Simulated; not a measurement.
# PdPt: the effect of functional

The system is PdPt.

```
Pt Pd
1.0
     1.38340    0.79871    4.56037
    -1.38340    0.79871    4.56037
     0.00000   -1.59741    4.56037
Pt Pd
1 1
Direct
  0.50000 0.50000 0.50000
  0.00000 0.00000 0.00000
```

The cell comes from a database or a generator and needn't be the stable form of this composition.

Alike in all runs:

- Program: an electronic-structure code
- Task: relaxation of cell and atoms
- Potentials or basis: built-in PAW
- Cutoff: 420 eV (not typed: the program's choice for these potentials)
- k mesh: 11 × 11 × 11
- Occupations: fermi-dirac, width 0.05 eV
- Spin: no spin polarisation

Each run relaxes the cell or the atoms first.

Problem. One run gave: relaxed volume 14.74 Å³/atom; relaxed volume 14.74 Å³/atom. Which functional did it use?
A. LDA
B. RPBE
C. BLYP
D. PBEsol
E. revPBE

Solution. D.

```tsv
functional	relaxed volume (Å³/atom)	relaxed volume (Å³/atom)
LDA	14.41	14.41
PBEsol	14.74	14.74
RPBE	15.76	15.76
revPBE	15.66	15.66
BLYP	16.41	16.41
```

Caveats: the plane-wave basis is chosen anew once the cell has moved, so the energies of steps on either side of that aren't comparable; the PAW data sets come from PBE, with cores solved anew for the run's functional, which leaves a small shift of forces and pressure.

Runs at the PBE level aren't shown here.

Wall times with 2 atoms in the input: BLYP cell relaxation, 14 s; revPBE cell relaxation, 14 s; RPBE cell relaxation, 14 s; PBEsol cell relaxation, 14 s; LDA cell relaxation, 16 s. They ran on 2 threads of Arm Neoverse V2. The times give a sense of scale, and aren't a controlled comparison. The hosts were shared, and the program was a development build.
